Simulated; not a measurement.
GdTiGe

Computed with an electronic-structure code (plane waves, PAW, 420 eV cutoff): PBE, scalar-relativistic, collinear spin, Γ-centred 8×8×4 mesh, 0.05 eV Gaussian smearing. The datasets are the program's generated set soft_2.

```xyz
6
Lattice="4.0700 0.0000 0.0000 0.0000 4.0700 0.0000 0.0000 0.0000 7.8081" Properties=species:S:1:pos:R:3 pbc="T T T"
Gd    2.0350    0.0000    5.1043
Gd    0.0000    2.0350    2.7038
Ti    0.0000    0.0000    0.0000
Ti    2.0350    2.0350    0.0000
Ge    2.0350    0.0000    1.8479
Ge    0.0000    2.0350    5.9602
```

The chain of runs began from a cell as deposited in COD, expanded in volume.

Magnetic state: ferromagnetic, site spin moments Gd 7.12; Ti -0.48 μB.

The run above is the reference. The same cell was run again with other input settings; several of them aren't fit for production, so the rows show the settings' effect and aren't properties of the material.

| keys changed | outcome | ΔE (meV/atom) | P (GPa) | gap on the mesh (eV) | cell moment (μB) | largest force component (eV/Å) | SCF iterations | rough core-seconds | new warnings |
| --- | --- | --- | --- | --- | --- | --- | --- | --- | --- |
| none (reference) | converged | 0.0 | 0.0 | metal | 13.78 | 0.001 | – | – | – |
| hamiltonian.xc: "pbe" → "lda" | converged | – | -6.5 | metal | 13.82 | 0.261 | 16 | 90 | – |
| hamiltonian.hubbard: {"sites": [{"species": "Gd", "l": "f", "u_eff": 1.0}], "double_counting": "fll"} | converged | – | 0.0 | metal | 13.81 | 0.014 | 20 | 190 | filled band counts differ across k points |
| scf.n_extra_bands: 1 | refused | – | – | – | – | – | 0 | 0.2 | – |
| hamiltonian.dispersion: "d3bjatm"; basis.ecutwfc: 420 → "400 eV"; kpoints.mp_grid.grid: [8, 8, 4] → [10, 10, 5] | converged | – | -3.1 | metal | 13.70 | 0.022 | 21 | 180 | cutoff below recommended |

ΔE is the energy with the smearing extrapolated to zero. It is left out where the change alters the Hamiltonian or the spin treatment. The varied runs start from atomic densities (corrected by the program's trained start where that serves), with the default search for lower states unless a row changes it, while the reference went on from a saved state, so a magnet may end in another state whatever the setting.

- Message for «scf.n_extra_bands: 1»: inconsistent input (scf.n_extra_bands): n_bands = 45 cannot host the net starting moment |Σ_I m_I| = 14.0000 μB: with N_el = 88 the majority spin channel must hold (N_el + |M|)/2 = 51.0000 electrons at no more than one per band — at least 51 bands (45 bands cap the reachable moment at 2·n_bands − N_el = 2.0000 μB); …

**Question.** What happens with these changes: hamiltonian.dispersion: "d4"; scf.mixing.algorithm: "anderson"; scf.mixing.beta: 0.9; basis.ecutwfc: 420 → "300 eV"?

**Answer.** outcome converged, P (GPa) -2.2, gap on the mesh (eV) metal, cell moment (μB) 13.76, largest force component (eV/Å) 0.031, SCF iterations 23, rough core-seconds 110, new warnings cutoff below recommended.

The pair part of a dispersion correction pulls inward (a three-body part mostly pushes out), and in metals and ionic crystals with large ions it often overbinds.

2 further runs (cut off, refused for memory, with changed atoms or starts, or in doubt) are left out.

Of the reference: Without a U the 4f levels of Gd lie too near the Fermi level, so their share of the states there, and what hangs on it, is overstated. Spin–orbit coupling, which matters for such heavy elements, is left out. The run wasn't fully tested for a lower electronic state. Site moments are of spin, integrated over atomic spheres.

Hardware for the timed runs behind this: 4 threads of Intel Xeon Platinum 8259CL (Skylake/Cascade Lake). The machines were shared with other jobs. The program was a development build.
